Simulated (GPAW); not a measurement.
The system is ZnS (Wurtzite-2H).

```
Zn S
1.0
     3.81100    0.00000    0.00000
    -1.90550    3.30042    0.00000
     0.00000    0.00000    6.23400
Zn S
2 2
Direct
  0.66667 0.33333 0.50000
  0.33333 0.66667 0.00000
  0.66667 0.33333 0.88500
  0.33333 0.66667 0.38500
```

```yaml
Program: GPAW 26.7.0
Task: relaxation of cell and atoms
Functional: rSCAN
Potentials_or_basis: GPAW PAW data sets (gpaw-data 1.2.1)
Cutoff: 600 eV
Basis: pw
k_mesh: 6 × 6 × 3
Occupations: fermi-dirac, width 0.05 eV
Spin: no spin polarisation
```

At the start: pressure -0.4 GPa; volume 19.60 Å³/atom.

Question: How do energy, volume and symmetry change on relaxing?

Answer: Over 9 steps the energy falls by 5.6 meV/atom and the volume is 19.43 Å³/atom (-0.9 %); space group P6_3mc (No. 186, to 0.05 Å).

The path:
```
step  energy change (eV)  largest force (eV/Å)  pressure (GPa)  volume (Å³)
   1              0.0000                0.3196           -0.40        78.41
   2             -0.0060                0.2767           -0.40        78.37
   3             -0.0206                0.0565           -0.22        78.07
   4             -0.0213                0.0153           -0.25        78.10
   5             -0.0215                0.0114           -0.22        78.07
   6             -0.0222                0.0049            0.13        77.71
   7             -0.0223                0.0019            0.16        77.68
   8             -0.0223                0.0080            0.16        77.69
   9             -0.0224                0.0111            0.12        77.72
```

Final structure:
```yaml
crystal:
  lattice:
    - [3.79651, 0.00000, 0.00000]
    - [-1.89826, 3.28788, 0.00000]
    - [0.00000, 0.00000, 6.22651]
  atoms:
    - { symbol: Zn, position: [0.66667, 0.33333, 0.50522] }
    - { symbol: Zn, position: [0.33333, 0.66667, 0.00522] }
    - { symbol: S, position: [0.66667, 0.33333, 0.87978] }
    - { symbol: S, position: [0.33333, 0.66667, 0.37978] }
```

Caveat: the real-space grid changes only in steps as the cell moves; the PAW data sets were made with another functional, which shifts forces and pressure a little.

The rSCAN cell relaxation behind this (4 atoms in its input) needed 16 min of wall time on one thread of Arm Neoverse V2. The host was shared, so the time is rough.
